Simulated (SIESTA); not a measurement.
The system is SiC (Moissanite 3C).

```
CELL_PARAMETERS angstrom
0.00000 2.17900 2.17900
2.17900 0.00000 2.17900
2.17900 2.17900 0.00000
ATOMIC_POSITIONS crystal
Si 0.00000 0.00000 0.00000
C 0.75000 0.75000 0.75000
```

Base run:

```yaml
Program: SIESTA 5.4.2
Functional: BLYP
Potentials_or_basis: PseudoDojo 0.4 standard (PBE files)
Basis: DZP (energy shift 0.003 Ry)
Grid_cutoff: 500 Ry
Energy_shift: 0.003 Ry
k_mesh: 10 × 10 × 10
Occupations: fermi-dirac, width 0.05 eV
Spin: no spin polarisation
```

Its results: band gap on the k mesh 1.68 eV, indirect (least direct gap 4.83 eV); pressure 13.0 GPa.

Task: The run is repeated on the same cell with these changes: functional from BLYP to PBEsol; potentials or basis from PseudoDojo 0.4 standard (PBE files) to PseudoDojo 0.4 standard (PBEsol files). What comes out?

Result: Band gap on the k mesh 1.22 eV, indirect (least direct gap 4.46 eV); pressure 2.9 GPa.

Caveats: the basis of atomic orbitals isn't converged, which shifts pressures, moduli and gaps; the potentials were made for another functional, which shifts forces and pressure (some runs).

Wall times with 2 atoms in the input: PBEsol band structure, 34 s; BLYP band structure, 36 s. They ran on one thread of Arm Neoverse V2. This isn't a like-for-like benchmark. The hosts were shared with other jobs.
